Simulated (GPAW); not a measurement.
The system is TaRu.

```
Ta Ru
1.0
     1.65412   -2.34161    0.00000
     1.65412    2.34161    0.00000
     0.00000    0.00000    4.16242
Ta Ru
1 1
Direct
  0.50000 0.50000 0.50000
  0.00000 0.00000 0.00000
```

The cell comes from a database or a generator and needn't be the stable form of this composition.

Program: GPAW 26.7.0. Alike in all runs: task single point; no spin polarisation; cell as given; k mesh 10 × 10 × 7; cutoff (eV) 600; smearing fermi-dirac 0.05 eV.

Task: Order these runs on this cell by their pressure, lowest first.
A. level PW91; potentials or basis PAW data sets generated in the run's folder for this functional, pw
B. level revPBE; potentials or basis the program's PAW data sets (release 1.2.1) made for this functional, pw
C. level LDA; potentials or basis the program's PAW data sets (release 1.2.1) made for this functional, pw
D. level SCAN; potentials or basis GPAW PAW data sets (gpaw-data 1.2.1), pw
E. level BLYP; potentials or basis PAW data sets generated in the run's folder for this functional, pw; eigensolver davidson

Result: C (-14.3 GPa), D (-8.6 GPa), A (-0.7 GPa), B (2.4 GPa), E (7.7 GPa).

Caveats: the PAW data sets were made with another functional, which shifts forces and pressure a little (some runs).

Runs at the PBE level aren't shown here.

Wall-clock times with 2 atoms in the input: BLYP single point, 35 s; LDA single point, 39 s; revPBE single point, 41 s; PW91 single point, 43 s; SCAN single point, 2.4 min. They ran on one thread of Intel Xeon 6975P-C (Granite Rapids). This isn't a like-for-like benchmark. The hosts were shared with other jobs, which can slow a run.
